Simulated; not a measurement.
Calculated ²H nuclear quadrupole resonance for CaP₂H₆O₉

Cell: a Materials Project structure (computed, not necessarily an observed phase).

```yaml
crystal:
  lattice:
    - [5.66160, 0.00000, 0.00000]
    - [-2.57918, 5.74133, 0.00000]
    - [-1.38177, -1.30542, 11.81178]
  atoms:
    - { symbol: Ca, position: [0.96029, 0.22706, 0.89744] }
    - { symbol: Ca, position: [0.03971, 0.77294, 0.10256] }
    - { symbol: H, position: [0.56205, 0.45878, 0.80421] }
    - { symbol: H, position: [0.43795, 0.54122, 0.19579] }
    - { symbol: H, position: [0.31350, 0.93486, 0.79446] }
    - { symbol: H, position: [0.68650, 0.06514, 0.20554] }
    - { symbol: H, position: [0.35502, 0.28654, 0.51746] }
    - { symbol: H, position: [0.64498, 0.71346, 0.48254] }
    - { symbol: H, position: [0.97123, 0.29602, 0.51167] }
    - { symbol: H, position: [0.02877, 0.70398, 0.48833] }
    - { symbol: H, position: [0.94529, 0.85920, 0.69741] }
    - { symbol: H, position: [0.05470, 0.14080, 0.30259] }
    - { symbol: H, position: [0.14223, 0.11376, 0.69329] }
    - { symbol: H, position: [0.85777, 0.88624, 0.30671] }
    - { symbol: P, position: [0.46923, 0.72311, 0.90278] }
    - { symbol: P, position: [0.53077, 0.27689, 0.09722] }
    - { symbol: P, position: [0.73535, 0.38738, 0.62711] }
    - { symbol: P, position: [0.26465, 0.61262, 0.37289] }
    - { symbol: O, position: [0.23884, 0.65874, 0.96713] }
    - { symbol: O, position: [0.76116, 0.34126, 0.03287] }
    - { symbol: O, position: [0.74564, 0.82775, 0.96649] }
    - { symbol: O, position: [0.25436, 0.17225, 0.03351] }
    - { symbol: O, position: [0.40582, 0.48391, 0.82744] }
    - { symbol: O, position: [0.59418, 0.51609, 0.17256] }
    - { symbol: O, position: [0.47964, 0.91487, 0.81863] }
    - { symbol: O, position: [0.52036, 0.08514, 0.18137] }
    - { symbol: O, position: [0.77756, 0.39744, 0.75579] }
    - { symbol: O, position: [0.22244, 0.60256, 0.24421] }
    - { symbol: O, position: [0.42894, 0.23964, 0.58725] }
    - { symbol: O, position: [0.57106, 0.76036, 0.41275] }
    - { symbol: O, position: [0.87850, 0.24139, 0.57901] }
    - { symbol: O, position: [0.12150, 0.75861, 0.42098] }
    - { symbol: O, position: [0.82401, 0.62674, 0.58077] }
    - { symbol: O, position: [0.17599, 0.37326, 0.41923] }
    - { symbol: O, position: [0.06629, 0.00248, 0.74784] }
    - { symbol: O, position: [0.93371, 0.99752, 0.25216] }
```

Atoms are numbered from 1 in the order listed; like atoms form one site, named after its first atom.

Level of theory: DFT, PBE, plane waves and PAW, scalar-relativistic, 420 eV cutoff, Γ-centred 5×4×2 k-points, Fermi–Dirac smearing 0.02 eV.

²H: I = 1, Q = 2.858 mb (year-2017 value). Static lattice, zero field.

**Question.** At which frequencies do the ²H NQR lines lie?

**Answer.** For I = 1 the lines are ν± = (3/4)|C_Q|(1 ± η/3) and ν₀ = |C_Q|η/2.

```json
{"site": "H3", "atoms": "3, 4", "V_zz (10²¹ V/m²)": "2.19", "C_Q (MHz)": "0.151", "η": "0.11", "line frequencies (MHz)": "0.00808, 0.109, 0.117"}
{"site": "H5", "atoms": "5, 6", "V_zz (10²¹ V/m²)": "2.59", "C_Q (MHz)": "0.179", "η": "0.11", "line frequencies (MHz)": "0.00969, 0.129, 0.139"}
{"site": "H7", "atoms": "7, 8", "V_zz (10²¹ V/m²)": "2.87", "C_Q (MHz)": "0.198", "η": "0.13", "line frequencies (MHz)": "0.0130, 0.142, 0.155"}
{"site": "H9", "atoms": "9, 10", "V_zz (10²¹ V/m²)": "2.61", "C_Q (MHz)": "0.180", "η": "0.13", "line frequencies (MHz)": "0.0120, 0.129, 0.141"}
{"site": "H11", "atoms": "11, 12", "V_zz (10²¹ V/m²)": "3.18", "C_Q (MHz)": "0.220", "η": "0.12", "line frequencies (MHz)": "0.0127, 0.159, 0.171"}
{"site": "H13", "atoms": "13, 14", "V_zz (10²¹ V/m²)": "3.64", "C_Q (MHz)": "0.251", "η": "0.12", "line frequencies (MHz)": "0.0148, 0.181, 0.196"}
```

At H3, H5, H7, H9, H11 and H13 V_zz points along its bond to O (within 3°) in each case.

The lattice is static: at room temperature water may turn and average the couplings of its hydrogen.

The run took 2.5 min of wall time (2.5 min of CPU time) and 1.1 GiB at its peak, on 1 thread of Arm Neoverse V1 (aarch64; 8 cores open to the job, memory cap 2.5 GiB, no GPU), a shared host with a load of 0.5 a core.
